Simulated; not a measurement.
## Al$_{2}$InN$_{3}$: do energies and stresses tell the same story?

Theory: DFT PBE, scalar-relativistic, plane waves, PAW.

Cutoff 420 eV; k points 6×6×6 on the computed 12-atom cell (Γ-centred); Gaussian smearing, width 0.02 eV; no spin polarisation.

Relaxed cell: Cmc2_1, a = 9.834 Å, b = 5.655 Å, c = 5.249 Å, α = 90.00°, β = 90.00°, γ = 90.00°, 12 atoms in the primitive cell. Whether it is the stable form of this composition wasn't checked.

Energies at zero smearing and pressures from the stress tensor, at volumes with shape and atoms relaxed:
```tsv
V (Å³/atom)	E − E(first) (meV/atom)	P (GPa)
10.705	0.00	27.87
11.070	-53.37	19.22
11.435	-88.49	11.80
11.800	-107.96	5.45
12.165	-114.02	0.00
12.530	-108.58	-4.66
12.894	-93.26	-8.67
13.381	-59.97	-13.11
```

Check P = −dE/dV between neighbouring volumes, and get the bulk modulus from the pressures alone.

With 1 eV/Å³ = 160.2 GPa:
```csv
middle V (Å³/atom),−ΔE/ΔV (GPa),mean P (GPa)
10.887,23.431,23.544
11.252,15.418,15.510
11.617,8.548,8.627
11.982,2.660,2.727
12.347,-2.388,-2.330
12.712,-6.724,-6.666
13.138,-10.962,-10.890
```

The two differ by 0.11 GPa at most. The mean of two end pressures misses the average over a step by about ΔV² P″/12, up to 0.11 GPa here; with that taken off 0.01 GPa remains. Around V = 12.165 Å³/atom, the two neighbours give B = −V ΔP/ΔV = 12.165 × 10.11 / 0.730 = 168.6 GPa, against B0 = 167.7 GPa from the Birch–Murnaghan fit of the energies.

Wall-clock times with 12 atoms in the input, where recorded: PBE cell relaxation, 65 s on 4 threads of Arm Neoverse V2; PBE fixed-volume relaxation (7 runs), 55 to 76 s each on 2 threads of Intel Xeon Platinum 8488C (Sapphire Rapids); PBE single point, 93 s on 2 threads of Intel Xeon Platinum 8488C (Sapphire Rapids). This isn't a like-for-like benchmark. The hosts were shared with other jobs. The program was a development build.
